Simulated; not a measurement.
Runs of the program on CdTe. The structure is hexagonal, space group P6_3mc (No. 186). The conventional cell has a = 4.633 Å, b = 4.633 Å, c = 7.602 Å, α = 90.00°, β = 90.00°, γ = 120.00°. Around Te (site symmetry 3m) lie 4 Cd at 2.84 to 2.85 Å. Cd (site symmetry 3m) has 4 Te at 2.84 to 2.85 Å as nearest neighbours. Measurements of this composition are mostly on another form, of space group No. 216.

```csv
task,level,cell,k mesh,points for each segment of the path,gap on the mesh (eV),pressure (GPa),largest force (eV/Å)
relaxation of cell and atoms,PBE0,relaxed,4 × 4 × 2,-,2.20,0.0,0.01
band structure,PBE0,as given,4 × 4 × 2,4,(b),0.0,0.01
band structure,PBEsol,as given,7 × 7 × 4,14,(a),-1.3,0.01
band structure,LDA,as given,7 × 7 × 4,14,0.43,-2.8,0.01
```

Alike in all rows: potentials or basis built-in PAW; no spin polarisation; cutoff (eV) 420; smearing fermi-dirac 0.05 eV.

Q: Estimate the missing entries.

A: (a) 0.59; (b) 2.19.

Caveats: spin-orbit coupling is left out, which moves the levels of the heavy elements; the PAW data sets come from PBE, with cores solved anew for the run's functional, which leaves a small shift of forces and pressure; the plane-wave basis is chosen anew once the cell has moved, so the energies of steps on either side of that aren't comparable (some runs); the thresholds are loose for stress (some runs).

A k mesh can miss the band edges, and the runs leave out spin-orbit coupling on Cd, Te.

Runs at the PBE level aren't shown here.

Wall time of the runs with 4 atoms in the input: PBEsol band structure, 23 s on 2 threads; LDA band structure, 47 s on one thread; PBE0 cell relaxation, 2.3 min on 2 threads; PBE0 band structure, 7.9 min on 2 threads. They ran on Intel Xeon at 2.3 GHz or Intel Xeon at 2.7 GHz. The times give a sense of scale, and aren't a controlled comparison. The hosts were shared with other jobs. The program was a development build.
